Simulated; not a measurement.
TePb:

```
Pb Te
1.0
     0.00000    3.23100    3.23100
     3.23100    0.00000    3.23100
     3.23100    3.23100    0.00000
Pb Te
1 1
Direct
  0.00000 0.00000 0.00000
  0.50000 0.50000 0.50000
```

Base run:

- Program: an electronic-structure code
- Functional: r2SCAN
- Potentials or basis: all-electron LAPW, scalar-relativistic
- Cutoff: 179 eV
- Density cutoff: 715 eV
- Basis error allowed: 0.001 eV/atom
- k mesh: 7 × 7 × 7
- Occupations: fermi-dirac, width 0.05 eV
- Spin: no spin polarisation

Its results: pressure 1.5 GPa.

**Question.** The run is repeated on the same cell with these changes: functional from r2SCAN to LDA. What comes out?

**Answer.** Pressure -1.7 GPa.

Not every run made on this cell is shown here.

Time and hardware: of two timed runs behind this, the shorter needed 11 s of wall time and the longer 19 s, on one thread of Arm Neoverse V2 or Intel Xeon Platinum 8375C (Ice Lake). Shared hosts; development build.
